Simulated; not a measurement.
The calculation used DFT PBE, scalar-relativistic, plane waves, PAW. Settings: cutoff 420 eV, Γ-centred meshes no coarser than 0.19 Å⁻¹ for metals and 0.3 Å⁻¹ for insulators (2π included), Gaussian smearing.

These are static lattice energies at zero pressure. The comparison covers the computed candidates alone. No run is spin-polarised.

3 distinct structures were compared, and only named types are asked about.

Problem. Which is lower for CaSe, the caesium chloride or the rock salt structure, and by how much?

Solution. The rock salt structure, by 343 meV/atom. It takes 26.4 Å³/atom against 24.3.

Timing: 9 of the runs behind this (PBE cell relaxation) needed 3.2 to 93 s of wall time each (median 6.7 s), on one thread of various AMD EPYC, Arm Neoverse and Intel Xeon processors (where recorded). Some shared hosts; development build.
